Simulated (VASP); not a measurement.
Set up this calculation in VASP 6.6.1, as the native input.

| Property | Result |
| --- | --- |
| Task | optical spectrum |
| Functional | PBE |
| Dispersion | dDsC |
| Potentials or basis | VASP PAW PBE potentials, release 64 (Cd, O_s, H_s) |
| Cutoff | 400 eV |
| k mesh | 9 × 9 × 6 |
| Occupations | gaussian, width 0.01 eV |
| Spin | no spin polarisation |
| Further INCAR settings | ALGO = Fast; EDIFF = 1e-06; NBANDS = 45 |

The structure of CdH2O2 lies in POSCAR:

```
CdH2O2
1.0
    3.4442290000     -0.0209050000      0.0671520000
   -1.7402190000      3.0814030000     -0.0275770000
    0.0886880000      0.0091490000      4.7002420000
Cd O H
1 2 2
Direct
    0.0000000000      0.0000000000      0.0000000000
    0.3333333333      0.6666666667      0.2406280000
    0.6666666667      0.3333333333      0.7593720000
    0.3333333333      0.6666666667      0.4490392800
    0.6666666667      0.3333333333      0.5509607200
```

The cell comes from a database or a generator and needn't be the stable form of this composition.

The cell isn't the ideal one: cell strained at random at fixed volume.

The input as run:

INCAR

```
SYSTEM = CdH2O2
PREC = Accurate
ENCUT = 400
EDIFF = 1E-6
ISMEAR = 0
SIGMA = 0.01
LREAL = .FALSE.
LASPH = .TRUE.
NELM = 80
ALGO = Fast
ISIF = 2
LWAVE = .FALSE.
LCHARG = .FALSE.
GGA = PE
IVDW = 4
LOPTICS = .TRUE.
NBANDS = 45
NEDOS = 1000
CSHIFT = 0.1
```

KPOINTS

```
regular mesh
0
G
  9 9 6
  0 0 0
```

Potentials or basis: VASP PAW PBE potentials, release 64 (Cd, O_s, H_s).

Run with:

```bash
$ cat potpaw_PBE.64/Cd/POTCAR potpaw_PBE.64/O_s/POTCAR potpaw_PBE.64/H_s/POTCAR > POTCAR
$ mpirun -np 1 vasp_std > vasp.out
```

It gave:

```
Pressure                   : 2.0 GPa
Largest force              : 0.900 eV/Å
Band gap on the k mesh     : 1.69 eV, indirect (least direct gap 2.00 eV)
Hirshfeld charges          : Cd +0.55; O -0.40; H +0.13 e
Dispersion energy per atom : -0.147 eV
```

Caveat: spectra need much finer meshes, so this one isn't converged; independent-particle spectra lack excitons; an odd mesh through Γ misses points on the zone boundary, where band edges often lie.

Wall time 4.3 min on 1 thread of Intel(R) Xeon(R) Platinum 8259CL CPU @ 2.50GHz (Skylake/Cascade Lake), on a shared host, peak memory 0.64 GiB.
